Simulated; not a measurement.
**Magnetic orders of NiHO2**

The calculation used DFT PBE, scalar-relativistic, plane waves, PAW.

```
CELL_PARAMETERS angstrom
2.97856 0.00000 0.00000
-1.48928 2.57951 0.00000
0.00000 0.00000 4.57925
ATOMIC_POSITIONS crystal
Ni 0.33333 0.66667 0.00710
H 0.66667 0.33333 0.44356
O 0.00000 0.00000 0.79053
O 0.66667 0.33333 0.22883
```

| Property | Result |
| --- | --- |
| plane-wave cutoff | 420 eV |
| Γ-centred k-mesh | 18×18×10 |
| occupation rule | Gaussian smearing, 0.1 eV |
| list of starting moments (μB, in atom order) | 2 0 1 0 |
| check for lower electronic states after the SCF | off |

All runs keep this geometry, which isn't relaxed for the lowest state (largest force there 0.890 eV/Å, pressure -5.3 GPa) and needn't be a stable compound; relaxing each order can shift differences of a few meV. Signs run over the atoms with starting moments. A propagation vector, in units of the reciprocal vectors, doubles the cell, which takes an equally dense mesh. The large starts are 3.5 0 2.5 0 μB. The small starts are 0.5 0 0.5 0 μB. No Hubbard U is used, and semilocal functionals often make open-shell oxides metallic. Site moments are spin moments in atom-centred spheres that scale with the neighbour distance. The states are those that the runs reached from these starts; a lower one can exist.

Question: Starts tried: no spin; ferromagnetic; large parallel starting moments; ferrimagnetic in the cell, signs +-; antiferromagnetic, doubled cell, propagation vector (0, 0, 1/2); antiferromagnetic, doubled cell, propagation vector (0, 1/2, 0); small parallel starting moments. Which state comes out lowest, and what are the moments?

Answer: The lowest state is ferromagnetic, reached from the start “ferromagnetic” and the start “large parallel starting moments” and the start “ferrimagnetic in the cell, signs +-” and the start “small parallel starting moments”, with site moments (μB) Ni +0.81, O +0.08. The next state lies only 0.22 meV/atom higher, which mesh, smearing and relaxation can turn, so the order isn't settled.

```csv
start,ends,energy above lowest (meV/atom),site moments (μB),gap on mesh (eV),P (GPa)
no spin,non-magnetic,42.8,none over 0.05,metal,-5.7
ferromagnetic,ferromagnetic,0.00,"Ni +0.81, O +0.08",metal,-5.3
large parallel starting moments,ferromagnetic,0.00,"Ni +0.81, O +0.08",metal,-5.3
"ferrimagnetic in the cell, signs +-",ferromagnetic,0.00,"Ni +0.81, O +0.08",metal,-5.3
"antiferromagnetic, doubled cell, propagation vector (0, 0, 1/2)",antiferromagnetic,0.22,"Ni +0.78, O -0.08, Ni -0.78, O +0.08",metal,-5.4
"antiferromagnetic, doubled cell, propagation vector (0, 1/2, 0)",antiferromagnetic,13.4,"Ni +0.79, O -0.09, Ni -0.79, O +0.09",metal,-5.3
small parallel starting moments,ferromagnetic,0.00,"Ni +0.81, O +0.08",metal,-5.3
```

1 further run of this set didn't finish or converge.

Cost: 7 runs of about 11 core-minutes in all, on Arm Neoverse V2 (shared hosts).